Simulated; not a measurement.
Input and command of a calculation (plane waves; scalar-relativistic PAW potentials unless the input names others):

```yaml
crystal:
  lattice:
    - [2.0076963, 2.0076963, 0.0]
    - [-2.0076963, 2.0076963, 0.0]
    - [0.0, 0.0, 3.8949308221]
  atoms:
    - { symbol: Xx, position: [0.0, 0.0, 0.0] }
    - { symbol: Al, position: [0.5, 0.5, 0.5] }
basis:
  ecutwfc: 420
kpoints:
  mp_grid: { grid: [18, 18, 14] }
hamiltonian:
  xc: pbesol
scf:
  occupations: { method: gaussian, width: 0.1 }
  max_iter: 75
output:
  forces: true
  eigenvalues: true
  stress: true
```

```bash
dft run input.yaml --threads 1 --pin off --max-ram 2560MiB --backend cpu --events-out ev --progress --plain --runs-dir out
```

Q: What will the program do with this input?

A: The program refuses it, because of an unknown element (crystal.atoms[0].symbol: "Al" → "Xx"). With the sound run's settings it is accepted.

Abridged log:
```
Error: YAML parse error: error: line 7 column 17: `Xx` is not an element symbol (H … Og, case-exact)
 --> <input>:7:17
  |
5 |     - [0.0, 0.0, 3.8949308221]
6 |   atoms:
7 |     - { symbol: Xx, position: [0.0, 0.0, 0.0] }
  |                 ^ `Xx` is not an element symbol (H … Og, case-exact)
8 |     - { symbol: Al, position: [0.5, 0.5, 0.5] }
9 | basis:
  |
```